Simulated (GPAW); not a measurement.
# WN2 (P-6m2) in GPAW: equation of state

How stiff is WN2 in PBE, and what volume does it want? The cell is scaled to several volumes.

All numbers are computed with GPAW 26.7.0; they aren't measurements. Logs are shortened: lines on timing, memory, paths and dates and some standing lists are left out, and cuts for length are marked. The log counts tension as positive stress, the text compression.

### 1 Starting point

It takes space group P-6m2 (No. 187, hexagonal). Conventional cell: a = 2.916 Å, b = 2.916 Å, c = 3.901 Å, α = 90.00°, β = 90.00°, γ = 120.00°. Around W (site symmetry -6m2) lie 6 N at 2.09 Å. Around N (site symmetry 3m) lie 1 N at 1.42 Å.

The cell comes from a database or a generator and needn't be the stable form of this composition.

### 2 Equation of state, PBE

run.py reads:

```python
from ase.eos import EquationOfState
from ase.io import Trajectory, read
from ase.units import GPa
from gpaw import GPAW, PW

atoms = read('WN2.xyz')

traj = Trajectory('eos.traj', 'w')
volumes, energies = [], []
for x in [0.94, 0.96, 0.98, 1.0, 1.02, 1.04, 1.06]:
    a = atoms.copy()
    a.set_cell(atoms.cell * x**(1 / 3), scale_atoms=True)
    calc = GPAW(mode=PW(800),
                xc='PBE',
                kpts={'size': (10, 10, 7), 'gamma': True},
                occupations={'name': 'fermi-dirac', 'width': 0.05},
                nbands=24,
                convergence={'density': 1e-05, 'energy': 1e-05},
                maxiter=150,
                txt=f'eos-{x:.2f}.txt')
    a.calc = calc
    energies.append(a.get_potential_energy(force_consistent=True))
    volumes.append(a.get_volume())
    p = -a.get_stress()[:3].mean() / GPa
    calc.write(f'eos-{x:.2f}.gpw')
    traj.write(a)
    print(f'{x:.2f} {volumes[-1]:10.4f} A^3 {energies[-1]:14.6f} eV {p:9.3f} GPa', flush=True)

v0, e0, B = EquationOfState(volumes, energies, eos='birchmurnaghan').fit()
print(f'V0 = {v0:.4f} A^3, E0 = {e0:.6f} eV, B0 = {B / GPa:.2f} GPa')
```

WN2.xyz reads:

```xyz
3
Lattice="2.9164117219 0.0000000000 0.0000000000 -1.4582058609 2.5256866390 0.0000000000 0.0000000000 0.0000000000 3.9011087300" Properties=species:S:1:pos:R:3 pbc="T T T"
W      1.4582058611      0.8418955462      1.9505543650
N      0.0000000000      0.0000000000      0.7090302567
N      0.0000000000      0.0000000000      3.1920784733
```

Potentials or basis: GPAW PAW data sets (gpaw-data 1.2.1), pw.

Run with:

```console
> OMP_NUM_THREADS=1 python run.py
```

What it wrote:

```text
__  _  _
 | _ |_)|_||  |
 |__||  | ||/\| - 26.7.0

Input parameters:
  mode=PW(ecut=800.0),
  convergence={'density': 1e-05, 'energy': 1e-05},
  kpts=MonkhorstPack(size=(10, 10, 7), gamma=True),
  maxiter=150,
  nbands=24,
  occupations=Occupations(name='fermi-dirac', width=0.05),
  xc=XC(name='PBE')

Diagonalizing LCAO Hamiltonian
Converting LCAO to pw mode

       N
           W

       N

Atoms  # Å, Bohr magnetons
|   | symbol |        x |        y |        z |    initial magnetic moments |
|---|--------|----------|----------|----------|-----------------------------|
| 0 |      W | 1.438498 | 0.830517 | 1.924192 | ( 0.0000,  0.0000,  0.0000) |
| 1 |      N | 0.000000 | 0.000000 | 0.699448 | ( 0.0000,  0.0000,  0.0000) |
| 2 |      N | 0.000000 | 0.000000 | 3.148937 | ( 0.0000,  0.0000,  0.0000) |

Unit cell  # Å
| periodic |         x |        y |        z |  lengths |     angles |
|----------|-----------|----------|----------|----------|------------|
|      yes |  2.876996 | 0.000000 | 0.000000 | 2.876996 |  90.000000 |
|      yes | -1.438498 | 2.491552 | 0.000000 | 2.876996 |  90.000000 |
|      yes |  0.000000 | 0.000000 | 3.848385 | 3.848385 | 120.000000 |

Number of symmetries: 12
Symmetry operations  # r_c * U_cc + t_c -> r_c
|    | kind |            matrix            |
|----|------|------------------------------|
|  0 |  σ   |  1, 1, 0,  0,-1, 0,  0, 0, 1 |
|  1 |  C2  |  1, 1, 0,  0,-1, 0,  0, 0,-1 |
|  2 |  E   |  1, 0, 0,  0, 1, 0,  0, 0, 1 |
|  3 |  σ   |  1, 0, 0,  0, 1, 0,  0, 0,-1 |
|  4 |  C3  |  0, 1, 0, -1,-1, 0,  0, 0, 1 |
|  5 |  S3  |  0, 1, 0, -1,-1, 0,  0, 0,-1 |
|  6 |  σ   |  0,-1, 0, -1, 0, 0,  0, 0, 1 |
|  7 |  C2  |  0,-1, 0, -1, 0, 0,  0, 0,-1 |
|  8 |  σ   | -1, 0, 0,  1, 1, 0,  0, 0, 1 |
|  9 |  C2  | -1, 0, 0,  1, 1, 0,  0, 0,-1 |
| 10 |  C3  | -1,-1, 0,  1, 0, 0,  0, 0, 1 |
| 11 |  S3  | -1,-1, 0,  1, 0, 0,  0, 0,-1 |

BZ-sampling:
  Number of BZ points: 700
  Number of IBZ points: 56

  Monkhorst-Pack size: [10, 10, 7]
  Monkhorst-Pack shift: [0.05, 0.05, 0.0]

K-points  # in reciprocal-cell coordinates
|     |                                coordinates |     weight |
|-----|--------------------------------------------|------------|
|   0 | (  0.00000000,   0.00000000,   0.00000000) | 0.00142857 |
|   1 | (  0.00000000,   0.00000000,   0.14285714) | 0.00285714 |
|   2 | (  0.00000000,   0.00000000,   0.28571429) | 0.00285714 |
|   3 | (  0.00000000,   0.00000000,   0.42857143) | 0.00285714 |
|   4 | (  0.10000000,   0.00000000,   0.00000000) | 0.00857143 |
|   5 | (  0.10000000,   0.00000000,   0.14285714) | 0.01714286 |
|   6 | (  0.10000000,   0.00000000,   0.28571429) | 0.01714286 |
|   7 | (  0.10000000,   0.00000000,   0.42857143) | 0.01714286 |
|   8 | (  0.20000000,  -0.10000000,   0.00000000) | 0.00857143 |
|   9 | (  0.20000000,  -0.10000000,   0.14285714) | 0.01714286 |
| ... |                                            |            |
|  55 | (  0.50000000,   0.50000000,   0.42857143) | 0.00857143 |

Plane wave coefficients: 1452
Cutoff: 800.0 eV

Spin-components: 1 (collinear spins)
Bands:           24
Projectors:      16
Spin-degeneracy: 2
Datatype:        complex128

Parallelization:
  kpt:    1
  domain: 1
  band:   1

Density:
  Valence electrons: 24.0
  Components: 1
  Grid points: [20 20 27]
  Charge: 0.0  # |e|

Potential:
  Grid points: [20 20 27]

species:
  W:
    name:    Tungsten
    Z:       74.0
    valence: 14
    core:    60
    charge:  0.0  # [|e|]
    compensation charges:
      type: gauss
      rc: 0.40  # [Å]
      lmax: 2
    cutoffs:
      filter: 2.36  # [Å]
      core: 3.02  # [Å]
    projectors
    | kind |    occ | energy [eV] | rcut [Å] |
    |------|--------|-------------|----------|
    |   5s |  2.000 |     -78.830 |    1.344 |
    |   6s |  2.000 |      -5.697 |    1.344 |
    |   5p |  6.000 |     -43.233 |    1.355 |
    |   6p |  0.000 |      -1.367 |    1.355 |
    |   5d |  4.000 |      -4.494 |    1.228 |
    |    d |        |      22.717 |    1.228 |

    Using partial waves for W as LCAO basis

  N:
    name:    Nitrogen
    Z:       7.0
    valence: 5
    core:    2
    charge:  0.0  # [|e|]
    compensation charges:
      type: gauss
      rc: 0.18  # [Å]
      lmax: 2
    cutoffs:
      filter: 1.11  # [Å]
      core: 0.96  # [Å]
    projectors
    | kind |    occ | energy [eV] | rcut [Å] |
    |------|--------|-------------|----------|
    |   2s |  2.000 |     -18.583 |    0.603 |
    |   2p |  3.000 |      -7.089 |    0.529 |
    |    s |        |       8.629 |    0.603 |
    |    p |        |      20.123 |    0.529 |
    |    d |        |       0.000 |    0.577 |

    Using partial waves for N as LCAO basis

Reference energy: -441735.114664  # eV

eigensolver:
  PPCG
  Converge bands: occupied
  niter=2

density mixing:
  MSR1-Mixer
  Pratt-step length: 0.05
  Maximum mixing coefficient: 0.75
  Old densities: 10
  SVD Regularization: 0.005
  Good broyden scale: 1.0
  Trust region scale: 1.0
  Backstep threshold: 4.0
  History deletion threshold: 6.0
  Fourier metric: weight=20.0, sigma=0.015

occupation numbers:
  Fermi-Dirac:
    width: 0.0500  # eV

poisson solver:
  ecut: 6400.0  # eV

xc functional:
  name: PBE with 2 nearest neighbor stencil

convergence criteria:
- Maximum integral of absolute [dens]ity change: 1e-05 electrons / valence electron
- Maximum [total energy] change in last 3 cyles: 1e-05 eV / valence electron
- Maximum integral of absolute [eigenst]ate change: 4e-08 eV^2 / valence electron
maximum number of iterations: 150

SCF iterations
|iter     | |      energy | eigst |  dens |
|---------|-|-------------|-------|-------|
|iter:   1| |  -30.885373 | +0.07 |       |
|iter:   2| |  -30.376241 | -2.37 | -0.94 |
|iter:   3| |  -29.189446 | -1.59 | -1.00 |
|iter:   4| |  -29.181260 | -2.70 | -1.55 |
|iter:   5| |  -29.179401 | -3.38 | -1.83 |
|iter:   6| |  -29.180093 | -4.58 | -2.36 |
|iter:   7| |  -29.180103 | -6.03 | -3.30 |
|iter:   8| |  -29.180105c| -7.32 | -3.88 |
|iter:   9| |  -29.180105c| -8.47c| -4.44 |
|iter:  10| |  -29.180105c| -8.56c| -5.28c|

Converged in 10 steps
Energy contributions relative to reference atoms: (reference = -441735.114664)

Energy contributions:
  Kinetic:          37.273996
  Coulomb:         -37.392880
  Zero:              0.219610
  External:          0.000000
  Xc:              -29.280830
  Entropy:          -0.000000
  Spinorbit:         0.000000
  ----------------------------
  Free energy:     -29.180105
  Extrapolated:    -29.180105

dipole moment: (-3.552169, -14.428758, 0.000004)  # |e|*Ang

Fermi level: 14.025
Eigenvalues  # (at kpt = [0.000, 0.000, 0.000])
| band index |      eig [eV] | occ [0-2] |
|------------|---------------|-----------|
|          0 |       -61.051 |     2.000 |
|        ... |               |           |
|          4 |        -7.668 |     2.000 |
|          5 |         1.450 |     2.000 |
|          6 |         1.905 |     2.000 |
|          7 |         7.124 |     2.000 |
|          8 |         7.124 |     2.000 |
|          9 |        11.276 |     2.000 |
|         10 |        11.276 |     2.000 |
|         11 |        12.255 |     2.000 |
|         12 |        14.870 |     0.000 |
|         13 |        14.870 |     0.000 |
|         14 |        17.111 |     0.000 |
|         15 |        17.938 |     0.000 |
|         16 |        17.938 |     0.000 |
|         17 |        22.352 |     0.000 |
|         18 |        28.275 |     0.000 |
|         19 |        28.563 |     0.000 |
|        ... |               |           |
|         23 |        38.796 |     0.000 |

Gap: 1.682 eV
Transition (v -> c):
  (s=0, k=39, n=11, [0.40, 0.30, 0.43]) -> (s=0, k=0, n=12, [0.00, 0.00, 0.00])
Direct/indirect transitions are different
Direct gap: 1.723 eV
Transition at: (s=0, k=39, n=11, [0.40, 0.30, 0.43])

Stress tensor  # eV/Ang^3
|         x |         y |         z |
|-----------|-----------|-----------|
| -0.106827 |  0.000000 |  0.000000 |
|  0.000000 | -0.106827 |  0.000000 |
|  0.000000 |  0.000000 | -0.145589 |

# Writing to eos-0.96.gpw (mode='')
```

It took 4 min on 1 thread of Arm Neoverse V1, shared host; peak memory 0.29 GiB.

Results:

* Equilibrium volume: 9.66 Å³/atom
* Bulk modulus at fixed shape and positions: 364 GPa
* Pressure derivative of the bulk modulus: 4.5

Energy against volume, from the lowest point:
| volume (Å³/atom) | energy (meV/atom) |
| --- | --- |
| 9.004 | 57.11 |
| 9.195 | 27.18 |
| 9.387 | 8.51 |
| 9.578 | 0.00 |
| 9.770 | 0.47 |
| 9.962 | 9.06 |
| 10.153 | 25.02 |

Caveat: the cell was scaled at fixed shape and fractional positions, which overstates the stiffness of a crystal with free parameters, most of all of layers and chains. Spin-orbit coupling is left out, which matters for the levels of W.
